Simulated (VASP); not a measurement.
# Sn: 2 changes to a working input (phonon-limited transport)

Sn, Fd-3m (no. 227), 2 atoms in the cell. PBE, Boltzmann transport, phonon-limited lifetimes; PAW potentials Sn_d (PBE set).

This input works:

INCAR.step1:
```
SYSTEM = Sn
PREC = Accurate
ENCUT = 320
EDIFF = 1E-8
LREAL = .False.
LASPH = .True.
LWAVE = .False.
LCHARG = .False.
ALGO = Normal
NELM = 100
ISMEAR = 1
SIGMA = 0.1
GGA = PE
IBRION = 2
ISIF = 3
NSW = 60
EDIFFG = -0.001
```

INCAR.step2:
```
SYSTEM = Sn
PREC = Accurate
ENCUT = 320
EDIFF = 1E-6
LREAL = .False.
LASPH = .True.
LWAVE = .False.
LCHARG = .False.
ALGO = Normal
NELM = 100
ISMEAR = 1
SIGMA = 0.1
GGA = PE
IBRION = 6
NFREE = 2
POTIM = 0.015
NSW = 1
ELPH_POT_GENERATE = .True.
ELPH_POT_LATTICE = 0.0000000000 3.3161686059 3.3161686059 3.3161686059 0.0000000000 3.3161686059 3.3161686059 3.3161686059 0.0000000000
KPAR = 4
```

INCAR.step3:
```
SYSTEM = Sn
PREC = Accurate
ENCUT = 320
EDIFF = 1E-8
LREAL = .False.
LASPH = .True.
LWAVE = .False.
LCHARG = .False.
ALGO = Normal
NELM = 100
ISMEAR = 1
SIGMA = 0.1
GGA = PE
ELPH_MODE = TRANSPORT
ELPH_IGNORE_IMAG_PHONONS = .True.
ELPH_SCATTERING_APPROX = SERTA
ELPH_ISMEAR = -24
KPAR = 8
ELPH_SELFEN_CARRIER_DEN = 0.0
ELPH_SELFEN_TEMPS = 100 200 300 400
TRANSPORT_NEDOS = 51
ELPH_NBANDS = 25
```

KPOINTS.step1:
```
k-points
0
Gamma
  12 12 12
```

KPOINTS.step2:
```
Automatic mesh
0
Gamma
  3 3 3
  0 0 0
```

KPOINTS.step3:
```
k-points
0
Gamma
  9 9 9
```

KPOINTS_ELPH:
```
Automatic mesh
0
Gamma
  8 8 8
  0 0 0
```

POSCAR.step1:
```
Sn
1.0
    0.0000000000      3.2333428000      3.2333428000
    3.2333428000      0.0000000000      3.2333428000
    3.2333428000      3.2333428000      0.0000000000
Sn
2
Direct
    0.7500000000      0.7500000000      0.7500000000
    0.5000000000      0.5000000000      0.5000000000
```

POSCAR.step2:
```
Sn
 1.0000000000000000
     0.0000000000000000    6.6323372117391841    6.6323372117391841
     6.6323372117391841    0.0000000000000000    6.6323372117391841
     6.6323372117391841    6.6323372117391841    0.0000000000000000
 Sn
  16
Direct
  0.3750000000000000  0.3750000000000000  0.3750000000000000
  0.3749999999999998  0.3749999999999998  0.8750000000000002
  0.3750000000000000  0.8750000000000001  0.3750000000000000
  0.3749999999999998  0.8749999999999998  0.8750000000000002
  0.8750000000000001  0.3750000000000000  0.3750000000000000
  0.8749999999999998  0.3749999999999998  0.8750000000000002
  0.8750000000000002  0.8750000000000002  0.3749999999999999
  0.8749999999999998  0.8749999999999998  0.8750000000000002
  0.2500000000000000  0.2500000000000000  0.2500000000000000
  0.2500000000000000  0.2500000000000000  0.7500000000000000
  0.2500000000000000  0.7500000000000000  0.2500000000000000
  0.2500000000000000  0.7500000000000000  0.7500000000000000
  0.7500000000000000  0.2500000000000000  0.2500000000000000
  0.7500000000000000  0.2500000000000000  0.7500000000000000
  0.7500000000000000  0.7500000000000000  0.2500000000000000
  0.7500000000000000  0.7500000000000000  0.7500000000000000
```

Commands (each step's output is kept before the next begins):
```
cat potpaw_PBE.64/Sn_d/POTCAR > POTCAR
cp INCAR.step1 INCAR
cp KPOINTS.step1 KPOINTS
cp POSCAR.step1 POSCAR
mpirun -np 8 vasp_std > vasp.out
cp CONTCAR POSCAR
cp INCAR.step2 INCAR
cp KPOINTS.step2 KPOINTS
cp POSCAR.step2 POSCAR
mpirun -np 8 vasp_std > vasp.out
cp CONTCAR_ELPH POSCAR
cp INCAR.step3 INCAR
cp KPOINTS.step3 KPOINTS
mpirun -np 8 vasp_std > vasp.out
```

Change A:

```
(step 3)
+ ELPH_SELFEN_DELTA = 0.5
+ ELPH_SELFEN_IMAG_SKIP = False
```

Change B:

```
(step 3)
+ ELPH_SELFEN_G_SKIP = True
```

How does each of the changed runs end?

## Answer

- A: The run ends normally, but its results are wrong: conductivity at 300 K 1.331e4 in place of 1.1e5 S/m. Broadening far too wide.
- B: The run ends normally, but its results are wrong: conductivity at 300 K 4132 in place of 1.1e5 S/m. Matrix elements skipped.

The working inputs serve as the yardstick here. Their own meshes and cutoffs needn't be converged.

Time and hardware: 4 timed runs behind this (inputs of 2 atoms) needed 5.3 min to 3.7 h of wall time each, on 8 MPI ranks of Intel Xeon 6975P-C (Granite Rapids). Among them: PBE relaxation, 3.7 h. The hosts were shared, so the times are rough.
